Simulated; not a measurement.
# Does relaxation matter for the field gradients of ZrO2?

Start: a refined structure from the COD, atoms as given.

```cif
data_ZrO2
_symmetry_space_group_name_H-M 'P2_1/c'
_symmetry_Int_Tables_number 14
_cell_length_a 5.1242
_cell_length_b 5.2080
_cell_length_c 5.2829
_cell_angle_alpha 90.000
_cell_angle_beta 99.048
_cell_angle_gamma 90.000
loop_
_atom_site_label
_atom_site_type_symbol
_atom_site_symmetry_multiplicity
_atom_site_Wyckoff_symbol
_atom_site_fract_x
_atom_site_fract_y
_atom_site_fract_z
Zr Zr 4 e 0.2759 0.0378 0.2102
O5 O 4 e 0.0727 0.3400 0.3382
O9 O 4 e 0.4486 0.7587 0.4823
```

One atom of each set is listed.

Computed with an electronic-structure code: DFT, PBE, plane waves and PAW (field gradients read without the response of the frozen cores, which leaves them typically 4 to 6 % off), scalar-relativistic, 420 eV cutoff, Γ-centred 4×4×4 k-points, Fermi–Dirac smearing 0.02 eV.

The largest force at the start is 0.24 eV/Å. Relaxing the ions at fixed cell moves them by 0.024 Å at most (atom 8, O) and 0.020 Å rms. End positions:

Zr (0.2770, 0.0418, 0.2097)
O5 (0.0741, 0.3431, 0.3354)
O9 (0.4468, 0.7585, 0.4810)

```json
{"site": "Zr", "moved (Å)": "0.022", "first shell before": "7 O at 2.04–2.24 Å", "first shell after": "7 O at 2.05–2.24 Å", "V_zz before (10²¹ V/m²)": "6.26", "η before": "0.13"}
{"site": "O5", "moved (Å)": "0.024", "first shell before": "3 Zr at 2.04–2.17 Å", "first shell after": "3 Zr at 2.05–2.17 Å", "V_zz before (10²¹ V/m²)": "1.16", "η before": "0.64"}
{"site": "O9", "moved (Å)": "0.011", "first shell before": "4 Zr at 2.14–2.24 Å", "first shell after": "4 Zr at 2.14–2.24 Å", "V_zz before (10²¹ V/m²)": "1.10", "η before": "0.77"}
```

Task: What are V_zz and η after the relaxation?

Result: 

| site | V_zz after | η after | change of V_zz |
| --- | --- | --- | --- |
| Zr | 5.86 | 0.19 | -0.40 |
| O5 | 1.14 | 0.86 | -0.02 |
| O9 | 1.12 | 0.95 | +0.02 |

The largest change of V_zz is on Zr, from 6.26 to 5.86. In per cent, |V_zz| changes by -6 on Zr, -2 to +2 on O (all sites that start above 0.5). Where |V_zz| stays above 0.1, η moves most on O5, from 0.64 to 0.86.

Without spin–orbit coupling (the program notes it for Zr) the gradients can shift by some per cent, and by up to a factor of two, as the program warns.
Before: At this cell the PBE pressure is 7 GPa, so with PBE the cell would grow if it were relaxed.
After: At this cell the PBE pressure is 6 GPa, so with PBE the cell would grow if it were relaxed.

Cost: of two timed runs behind this (inputs of 12 atoms), the shorter needed 18 s of wall time and the longer 44 s, on one thread of Intel Xeon Platinum 8259CL (Skylake/Cascade Lake). Launch command: `dft run input.yaml --threads 1 --pin off --max-ram 3072MiB --backend cpu --events-out ev --progress --plain --runs-dir out`. The hosts were shared with other jobs. The program was a development build.
